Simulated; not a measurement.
Here is a calculation.

Contents of input.yaml:

```yaml
crystal:
  lattice:
    - [1.5045756221, 0.8686671404, 2.280129034]
    - [-1.5045756221, 0.8686671404, 2.280129034]
    - [0.0, -1.7373342808, 2.280129034]
  atoms:
    - { symbol: Cr, position: [0.011341, 0.000439, -0.012512], spin: 3.0 }
    - { symbol: "N", position: [0.487063, 0.52247, 0.485102] }
hamiltonian:
  xc: pbesol
  pseudopotentials: { kind: paw }
magnetization:
  spin_polarized: true
kpoints:
  mp_grid: { grid: [11, 11, 11] }
scf:
  occupations: { method: fermi_dirac, width: 0.05 }
output:
  forces: true
  stress: true
  eigenvalues: true
```

Potentials or basis: built-in PAW.

The run is started by

```console
$ dft run input.yaml --threads 2 --pin off --max-ram 5632MiB --backend cpu --events-out ev --progress --plain --runs-dir out
```

Question: What does it give for the pressure?

Answer: -14.1 GPa.

Question: What does it give for the band gap on the k mesh?

Answer: None (metal or under the smearing width).

Question: Predict the largest force.

Answer: 0.052 eV/Å.

Forces on the atoms (eV/Å):
```
Cr  -0.045  0.001 -0.025
N    0.045 -0.001  0.025
```

Caveat: the pressure holds a Pulay correction of +0.6 GPa for the finite cutoff; a cell with one magnetic atom can't hold antiferromagnetic order, which such compounds often take; the PAW data sets come from PBE, with cores solved anew for the run's functional, which leaves a small shift of forces and pressure.
